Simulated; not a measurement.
Here is an input file for BaAlSiH (distorted cell). Write the same calculation for the Python package.

```yaml
crystal:
  lattice:
    - [4.30642, -0.05318, 0.08835]
    - [-2.19926, 3.78844, -0.10949]
    - [0.10727, -0.09157, 5.27248]
  atoms:
    - { symbol: Ba, position: [0.00338, 0.00138, 0.99729] }
    - { symbol: Al, position: [0.67079, 0.33003, 0.46874] }
    - { symbol: Si, position: [0.33575, 0.66091, 0.54282] }
    - { symbol: H, position: [0.67836, 0.34176, 0.128] }
kpoints:
  mp_grid: { grid: [3, 3, 2] }
hamiltonian:
  xc: pbe
scf:
  occupations: { method: fixed }
output:
  write_density: true
  volumetric_format: [cube, npy]
  dos: { de: 0.05, projected: true }
```

Launched from the shell:
```console
$ dft run input.yaml --threads 1 --pin off --max-ram 3072MiB --backend cpu --events-out ev --progress --plain --runs-dir out
Engine: dft, x86_64-unknown-linux-gnu
Pseudopotentials: kind: paw
Pseudopotential: Ba, paw, valence charge 10, recommended cutoff 420 eV (normal), Ba.paw
Pseudopotential: Al, paw, valence charge 3, recommended cutoff 420 eV (normal), Al.paw
Pseudopotential: Si, paw, valence charge 4, recommended cutoff 420 eV (normal), Si.paw
Pseudopotential: H, paw, valence charge 1, recommended cutoff 420 eV (normal), H.paw
Functional definition: PBE
  parameter kappa = 0.804
  parameter beta = 0.06672455060314922
  exchange = pbe_x(kappa = kappa, mu = beta*pi^2/3)
  correlation = pbe_c(beta = beta)
Crystal: 4 atoms, lattice volume = 85.341 Å³
Basis set: ecut = 420 eV, 1673 PW (Γ)
Bands: 13, of which v1, the nominal top of the filled ones, is band 9 counted from 1 (8 counted from 0)
Symmetry: 1 space group operations
Space group: P1 (ITA 1), of the structure as read, at distance tolerance 4.4e-5 Å
k-points: 10 of 18 (time reversal used)
Non-local potential: Ba, projectors of the file, l = 0: 3, l = 1: 2, l = 2: 2, l = 3: 2
Non-local potential: Al, projectors of the file, l = 0: 2, l = 1: 2, l = 2: 1
Non-local potential: Si, projectors of the file, l = 0: 2, l = 1: 2, l = 2: 2
Non-local potential: H, projectors of the file, l = 0: 2, l = 1: 1
PAW form: soft (Blöchl's): semilocal exchange-correlation on the pseudo side does not see the compensation charge
PAW one-centre angular grid: Ba, 194 points (default); XC on 64 Gauss nodes
PAW one-centre angular grid: Al, 110 points (default); XC on 64 Gauss nodes
PAW one-centre angular grid: Si, 110 points (default); XC on 64 Gauss nodes
PAW one-centre angular grid: H, 110 points (default); XC on 64 Gauss nodes
Initial density: superposition of atomic densities (neutral atoms: chi_scale 0, normalization atom), corrected by the library's trained network
Initial wavefunctions: pseudopotential atomic-orbital guess
Functional: x = pbe(κ = 0.804, μ = 0.2195149727645171), c = pbe(β = 0.06672455060314922)
SCF iter   1: F=—  HF=-7140.285155 eV  |F-HF|=—  |Δ(HF+E_count)|=         —  Δρ=1.26e-3  dr2=1.94e-3  ethr=1.77e-3  ⟨swp⟩=4.6  Hψ=722  notcnv=0  defer=20
preconditioner: auto → Resta (q_TF=auto, 2.105 Å⁻¹)  ε∞=3.7  [insulator: Δε(μ)=1.061 eV  Ē_g=9.806 eV  n_scr=20 (ndim 8)  ℏωp=16.1 eV  f_vac=0.000  ε∞_Penn≈3.7]
SCF iter   2: F=—  HF=-7140.284942 eV  |F-HF|=—  |Δ(HF+E_count)|=   2.13e-4  Δρ=6.52e-4  dr2=3.19e-4  ethr=1.08e-5  ⟨swp⟩=2.2  Hψ=312  notcnv=0  defer=20
SCF iter   3: F=—  HF=-7140.285086 eV  |F-HF|=—  |Δ(HF+E_count)|=   1.44e-4  Δρ=1.80e-4  dr2=2.57e-5  ethr=1.77e-6  ⟨swp⟩=2.9  Hψ=192  notcnv=0  defer=20
SCF iter   4: F=—  HF=-7140.285102 eV  |F-HF|=—  |Δ(HF+E_count)|=   1.55e-5  Δρ=3.62e-5  dr2=1.23e-6  ethr=1.43e-7  ⟨swp⟩=2.7  Hψ=195  notcnv=0  defer=10
iter 5 did not close the SCF: its close was put off for the readings that it lacked (scf_convergence_deferred on its scf_iter line)
SCF iter   5: F=-7140.285103 eV  HF=-7140.285103 eV  |F-HF|=3.96e-8  |Δ(HF+E_count)|=   9.86e-7  Δρ=8.55e-6  dr2=7.73e-8  ethr=6.82e-9  ⟨swp⟩=2.9  Hψ=209  notcnv=0  defer=10
SCF iter   6: F=-7140.285103 eV  HF=-7140.285103 eV  |F-HF|=5.83e-10  |Δ(HF+E_count)|=   5.28e-8  Δρ=1.36e-6  dr2=2.33e-9  ethr=4.29e-10  ⟨swp⟩=4.3  Hψ=775  notcnv=0
SCF 1 converged in 6 iterations: F = -7140.285103 eV  dr2 = 2.33e-9
  greatest PAW one-centre occupation: 0.954 electrons in one spin orbital (limit 2), on the Ba atom at site 0 (counted from 0), in its partial waves of l = 0
SCF converged after 6 iterations
Free energy (F): -7140.285103 eV
Harris-Foulkes:  -7140.285103 eV  (|F-HF|=5.83e-10)
Internal energy: -7140.285103 eV  (E = F + TS)
E sigma→0 (E₀):  -7140.285103 eV
Fermi energy:    6.865487 eV
--- Per-component energies (eV) ---
  E_band       = -39.936407
  E_kinetic    = 244.734422
  E_local      = -322.212103  (includes V_loc(G=0)·N_el)
  E_nonlocal   = 94.289496
  E_hartree    = 104.384472
  E_xc         = -271.933188
  E_vxc        = -222.972221  (∫ρ·V_xc dr)
  E_paw        = -6206.483563  (= ΣΔE_a)
  E_vpaw       = -42.543646  (= ΣTr[D̂ρ^β])
  E_aug_tail   = -0.001184  (compensation charges beyond the density's cutoff)
  E_ewald      = -783.063455
  E_smearing   = -0.000000  (= −TS)
  E_closure    = 0.000000  (closes the sum)
  Σ components = -7140.285103   (vs F -7140.285103, Δ=0.00e0)
--- Band table (eV; the first three rows and the last of 10) ---
  k-point 0: bands = ["-20.3819", "-5.7766", "-5.4056", "-5.3910", "-1.8127", "2.9224", "6.0354", "6.3342", "6.5246", "8.2204", "9.8588", "10.0883", "10.7270"]
  k-point 1: bands = ["-20.3792", "-6.0045", "-5.3990", "-5.3843", "-0.9867", "1.8532", "6.6278", "6.7999", "6.8655", "8.4653", "8.7906", "8.9073", "9.4412"]
  k-point 2: bands = ["-20.3458", "-5.9471", "-5.6716", "-5.4880", "-0.6669", "2.0816", "4.1406", "5.8929", "6.3182", "8.0430", "9.3283", "9.7323", "10.2637"]
  k-point 9: bands = ["-20.3444", "-5.9028", "-5.8024", "-5.4784", "-0.5471", "2.2011", "3.8054", "5.6383", "6.0741", "8.5730", "9.9782", "10.8909", "11.1561"]
```

The script, `scf.py`:
```python
from collections import defaultdict
from pathlib import Path

import dft as az
from ase.io.cube import read_cube_data
from ase.units import Bohr
import numpy as np

system = (
    az.Lattice.of((4.30642, -0.05318, 0.08835), (-2.19926, 3.78844, -0.10949), (0.10727, -0.09157, 5.27248))
    .atom("Ba", (0.00338, 0.00138, 0.99729))
    .atom("Al", (0.67079, 0.33003, 0.46874))
    .atom("Si", (0.33575, 0.66091, 0.54282))
    .atom("H", (0.67836, 0.34176, 0.128))
)

job = (
    system.calculation()
    .kpoints(length=12)
    .functional(az.Functional.PBE)
    .occupations(az.OccupationsMethod.FIXED)
    .compute(density=True, output_files={"volumetric_format": ["cube", "npy"]}, density_of_states={"energy_step": 0.05, "projected": True})
)
done = job.run(threads=1)
data = done.report

energy = data["free_energy_ev"]
print("BaAlSiH: {:.6f} eV = {:.6f} Ry = {:.6f} Ha".format(energy, energy / 13.605693, energy / 27.211386))
print("Fermi level {:.4f} eV, {} k-points, {} symmetry operations".format(data["fermi_energy_ev"], data["n_kpoints"], data["n_symmetry_ops"]))

folder = Path(done.write_results("cubes"))
print("".join(open(folder / "rho.cube").readlines()[: 6 + 4]), end="")
values, cube_atoms = read_cube_data(str(folder / "rho.cube"))
print("electrons from the file:", round(values.mean() * cube_atoms.get_volume() / Bohr ** 3, 3))

dos = done.density_of_states()
energy = np.asarray(dos.energies_ev) - dos.fermi_ev
projected = done.projected_density_of_states()
by_shell = defaultdict(float)
for site in projected.sites:
    for shell in site.shells:
        for part in shell.curves:
            by_shell[f"{site.species} {'spdf'[shell.l]}"] += np.sum(part.g_bin_mean_per_ev, axis=0)
print("E - E_F  " + " ".join(f"{name:>7s}" for name in by_shell))
for e in np.arange(-8, 8 + 0.1, 1.0):
    print(f"{e:7.1f}  " + " ".join(f"{np.interp(e, energy, curve):7.3f}" for curve in by_shell.values()))
```

```console
$ python scf.py
DeckWarning: basis.ecutwfc = 420 eV, auto-derived from the records' recommended cutoffs: set by Ba (normal level)
BaAlSiH: -7140.285103 eV = -524.801280 Ry = -262.400640 Ha
Fermi level 6.8655 eV, 10 k-points, 1 symmetry operations
dft rho
values in e/bohr^3 (x slowest, z fastest)
    4    0.000000    0.000000    0.000000
   30    0.271265   -0.003350    0.005565
   30   -0.138533    0.238637   -0.006897
   36    0.005631   -0.004807    0.276765
   56   56.000000    0.223933   -0.163033    9.936821
   13   13.000000    4.182273    2.214199    4.714019
   14   14.000000    0.095612    4.603858    5.327720
    1    1.000000    4.126055    2.356377    1.317878
electrons from the file: 18.0
E - E_F     Ba s    Ba p    Al s    Al p    Si s    Si p     H s
   -8.0    0.065   0.018   0.109   0.029   0.180   0.011   0.014
   -7.0    0.038   0.051   0.145   0.343   0.769   0.035   0.023
   -6.0    0.000   0.000   0.000   0.000   0.000   0.000   0.000
   -5.0    0.051   0.099   0.481   0.270   0.237   0.353   0.681
   -4.0    0.000   0.000   0.000   0.001   0.001   0.000   0.005
   -3.0    0.218   0.165   0.360   1.378   0.076   1.545   0.731
   -2.0    0.013   0.025   0.042   0.337   0.005   0.475   0.137
   -1.0    0.005   0.011   0.005   0.520   0.001   0.893   0.013
    0.0    0.000   0.000   0.000   0.000   0.000   0.001   0.000
    1.0    0.000   0.000   0.000   0.000   0.000   0.000   0.000
    2.0    0.142   0.004   0.049   0.141   0.039   0.073   0.013
    3.0    0.157   0.007   0.150   0.559   0.091   0.212   0.140
    4.0    0.092   0.005   0.075   0.411   0.056   0.270   0.074
    5.0    0.008   0.001   0.021   0.028   0.007   0.037   0.003
    6.0    0.000   0.000   0.000   0.000   0.000   0.000   0.000
    7.0    0.000   0.000   0.000   0.000   0.000   0.000   0.000
    8.0    0.000   0.000   0.000   0.000   0.000   0.000   0.000
```
(Warnings from the package without file and line.)

Notes:
- Total energies depend on the potentials; only differences at equal settings carry meaning. A total without «per atom» is that of the cell as typed.
- Along an axis with an odd division the mesh misses the point at one half; a gap read on a finite mesh is an upper bound on this functional's gap.
- Semilocal gaps usually lie well under measured ones.
- Under fixed occupations the level called the Fermi level is the highest filled one on the SCF mesh; off the mesh a filled band can lie a little above it.
- Energy and stress may still move on a finer k-point mesh.
- Only differences from the Fermi energy are physical; the zero of the scale is a convention.
- Projections exist only for the shells that the potentials hold, some of them semicore, and samples at single energies can miss narrow peaks.
- The empty d shell of the heavier alkali and alkaline-earth atoms, which makes much of a conduction band, may have no channel.
- The crystal has a gap of about 1.06 eV on the mesh; bins of finite width blur the band edges.
- Densities and potentials on the grid are those of the valence electrons, and inside the cores they hang on the potentials used.
- The cell is a database structure, distorted on purpose.
- The computed bands are complete only to about 2.6 eV above the Fermi level; beyond that the density of states is undercounted.
- Hardware and time: 1.5 s on 1 thread of Intel(R) Xeon(R) 6975P-C (Granite Rapids) (shared host), peak memory 0.45 GiB.

(Lines on the test bed's own set-up are left out of the output.)
